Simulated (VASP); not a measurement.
Set up this calculation in VASP 6.6.1, as the native input.

| Property | Result |
| --- | --- |
| Task | single point |
| Functional | PBE |
| Potentials or basis | VASP PAW PBE potentials, release 64 (Cs_sv, H) |
| Cutoff | 520 eV |
| k mesh | 7 × 7 × 7 |
| Occupations | gaussian, width 0.02 eV |
| Spin | no spin polarisation |
| Further INCAR settings | ALGO = Fast; EDIFF = 1e-06 |

The structure of CsH lies in POSCAR:

```
CsH
1.0
    0.0000000000      3.1880000000      3.1880000000
    3.1880000000      0.0000000000      3.1880000000
    3.1880000000      3.1880000000      0.0000000000
Cs H
1 1
Cartesian
    0.0000000000      0.0000000000      0.0000000000
    3.1880000000      3.1880000000      3.1880000000
```

The input as run:

INCAR

```
SYSTEM = CsH
ALGO = Fast ; EDIFF = 1E-6
ENCUT = 520 ; GGA = PE
ISIF = 2 ; ISMEAR = 0
LASPH = .TRUE. ; LCHARG = .FALSE.
LREAL = .FALSE. ; LWAVE = .FALSE.
NELM = 100 ; PREC = Accurate
SIGMA = 0.02
```

KPOINTS

```
k-points
0
G
  7 7 7
  0 0 0
```

Potentials or basis: VASP PAW PBE potentials, release 64 (Cs_sv, H).

Launch:

```sh
$ cat potpaw_PBE.64/Cs_sv/POTCAR potpaw_PBE.64/H/POTCAR > POTCAR
$ mpirun -np 1 vasp_std > vasp.out
```

Results of the run:

* Pressure: 0.3 GPa
* Band gap on the k mesh: 2.56 eV, direct

Caveat: spin-orbit coupling is left out, which moves the levels of the heavy elements; an odd mesh through Γ misses points on the zone boundary, where band edges often lie.

Run time: 15 s on 1 thread of Intel(R) Xeon(R) Platinum 8488C (Sapphire Rapids), with other jobs on the host, peak memory 0.2 GiB.
